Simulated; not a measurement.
ThGe₂Pd₂ single point

Input file of the program:

```yaml
crystal:
  lattice:
    - [0.0, 4.274182, 0.0]
    - [4.274182, 0.0, 0.0]
    - [2.137091, 2.137091, -5.027513]
  atoms:
    - { symbol: Th, position: [0.0, 0.0, 0.0] }
    - { symbol: Pd, position: [0.75, 0.25, 0.5] }
    - { symbol: Pd, position: [0.25, 0.75, 0.5] }
    - { symbol: Ge, position: [0.375, 0.375, 0.25] }
    - { symbol: Ge, position: [0.625, 0.625, 0.75] }
  symmetry: { tolerance: 0.0003 }
kpoints:
  mp_grid: { grid: [3, 3, 3], shift: [0, 0, 0] }
magnetization:
  spin_polarized: false
scf:
  occupations: { method: gaussian, width: 0.1597 }
hamiltonian:
  pseudopotentials: { kind: paw }
  xc: hse06
basis:
  ecutwfc: 420
  fft_grid_basis: typed
output:
  forces: true
  stress: true
  eigenvalues: true
  bader: true
  populations: true
  elf: true
  write_potential: true
  volumetric_format: npy
  dos:
    e_range: [-12, 8]
    de: 0.05
    projected: { site_lists: { Ge: [Ge], Pd: [Pd], Th: [Th] } }
```

Output (shortened):

```
SCF iter   1: F=—  Δρ=3.32e-3  dr2=8.47e-3
SCF iter   2: F=—  Δρ=1.46e-3  dr2=9.07e-4
SCF iter   3: F=—  Δρ=7.87e-4  dr2=3.38e-4
SCF iter   4: F=—  Δρ=1.37e-4  dr2=1.74e-5
SCF iter   5: F=—  Δρ=7.64e-5  dr2=5.21e-6
SCF iter   6: F=—  Δρ=1.88e-5  dr2=2.45e-7
SCF iter   7: F=—  Δρ=7.17e-6  dr2=4.69e-8
SCF iter   8: F=—  Δρ=1.65e-6  dr2=2.93e-9
SCF iter   9: F=-35773.2309 eV  Δρ=2.73e-7  dr2=6.89e-11
SCF iter   1: F=—  Δρ=1.81e-2  dr2=6.81e-1
…
SCF iter   5: F=—  Δρ=1.06e-5  dr2=1.70e-7
SCF iter   6: F=—  Δρ=2.55e-6  dr2=7.01e-9  defer=2
SCF iter   7: F=—  Δρ=1.66e-6  dr2=3.13e-9
SCF iter   8: F=-35782.9353 eV  Δρ=6.82e-7  dr2=6.95e-10  defer=4
hybrid outer 2: dexx = +1.677e-5 eV, tail = 1.29e-7 eV, Δε = 4.56e-3 eV (about 1.51e-4 eV left of the loop's levels), ΔF = 5.16e-3 eV/Å (tail 1.31e-3)
SCF iter   1: F=—  Δρ=5.41e-6  dr2=2.07e-8
SCF iter   2: F=—  Δρ=2.99e-6  dr2=5.09e-9  defer=1
SCF iter   3: F=—  Δρ=1.38e-6  dr2=2.05e-9  defer=2
SCF iter   4: F=-35782.9353 eV  Δρ=3.33e-7  dr2=2.36e-10  defer=1
hybrid outer 3: dexx = +3.836e-9 eV, tail = 8.46e-10 eV, Δε = 1.82e-4 eV (about 1.76e-5 eV left of the loop's levels), ΔF = 2.79e-4 eV/Å (tail 9.46e-5)
Free energy (F): -35782.9353 eV
Frozen-core exchange: fock
Harris-Foulkes:  -35782.9353 eV  (|F-HF|=2.84e-10)
Internal energy: -35782.8899 eV  (E = F + TS)
E sigma→0 (E₀):  -35782.9126 eV
Entropy (-TS):   -0.0454 eV (-9.079 meV/atom)
Fermi energy:    16.6105 eV
--- Per-component energies (eV) ---
  E_band       = -642.7526
  E_kinetic    = 1483.1083
  E_local      = -9607.3959  (includes V_loc(G=0)·N_el)
  E_nonlocal   = 1426.9384
  E_hartree    = 4158.9695
  E_xc         = -704.4764
  E_vxc        = -588.5889  (∫ρ·V_xc dr)
  E_exx        = -274.3791  (= α·E_x^exact, valence–valence)
  E_paw        = -23503.2114  (= ΣΔE_a)
  E_vpaw       = -1125.9975  (= ΣTr[D̂ρ^β])
  E_aug_tail   = 0.0012  (compensation charges beyond the density's cutoff)
  E_ewald      = -8760.3516
  E_core_change = -2.0927  (= ΣΔE_core)
  E_smearing   = -0.0454  (= −TS)
--- Forces (eV/Å), atoms counted from 1 ---
  atom   1  Th     0.0000     0.0000     0.0000
  atom   2  Pd     0.0000     0.0000     0.0000
  atom   3  Pd     0.0000     0.0000     0.0000
  atom   4  Ge     0.0000     0.0000     0.8615
  atom   5  Ge     0.0000     0.0000    -0.8615
--- Stress (GPa, compression-positive) ---
        3.9196       0.0000       0.0000
        0.0000       3.9196       0.0000
        0.0000       0.0000       4.2811
  P = ⅓ Tr σ = 4.0401 GPa (40.401 kbar)
--- Löwdin populations: 5 sites ---
  site symbol       q [e]
     0     Th     11.8704
     1     Pd     17.3036
     2     Pd     17.3036
     3     Ge     14.5896
     4     Ge     14.5896
  spilling = 0.0045 (of n_electrons = 76.0000)
```

Absolute energies hang on the potentials; compare differences alone.

Origin: a database entry at a rescaled volume. Caveats: the exchange threshold is loose for a stress; the SCF threshold is loose for a stress; hybrid functional on a coarse k mesh; wide smearing.

Timing: the run behind this (5 atoms in its input) took 54 s (wall time) on 2 threads (processor not recorded). The program was a development build.
